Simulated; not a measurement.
## ScCd, one cell by several methods

```
Sc Cd
1.0
     3.52626    0.00000    0.00000
     0.00000    3.52626    0.00000
     0.00000    0.00000    3.52626
Sc Cd
1 1
Cartesian
  1.7804 1.7804 1.7804
  0.0000 0.0000 0.0000
```

Atom numbers follow the list: Sc1, Cd2.

Structure from Materials Project entry mp-1211 (possibly hypothetical), not relaxed further. The listed cell was then made from it by scaling, straining or moving an atom.

Spin polarisation is left out, and whether a magnetic state lies lower isn't shown here.

Levels of theory: DFT, r2SCAN, PAW with the program's default frozen-core files, scalar-relativistic; DFT, r2SCAN, all-electron LAPW, scalar-relativistic.

For PAW: a Γ-centred 9×9×9 k mesh, Fermi–Dirac smearing of 0.05 eV, cutoff 500 eV, no spin polarisation; the PAW files were made with PBE, and the program remakes their frozen cores for this functional. LAPW targets a basis error of 0.5 meV/atom. The runs share mesh, smearing and spin set-up. Plane-wave (PAW) pressures include the program's estimate of the Pulay term.

Stress and pressure are positive in compression.

The change that made this cell: atom 1 (Sc) moved by (0.0173, 0.0173, 0.0173) Å.

PAW results:

```tsv
quantity	PAW
pressure (GPa)	-0.23
force on Sc1, x (eV/Å)	-0.062
force on Cd2, x (eV/Å)	0.062
```

What does LAPW (all electrons) give for the same quantities?


| quantity | LAPW |
| --- | --- |
| pressure (GPa) | -0.21 |
| force on Sc1, x (eV/Å) | -0.062 |
| force on Cd2, x (eV/Å) | 0.062 |

Cost: of two timed runs behind this (inputs of 2 atoms), the shorter took 17 s of wall time and the longer 38 s, on one thread (processor not recorded). The program was a development build.
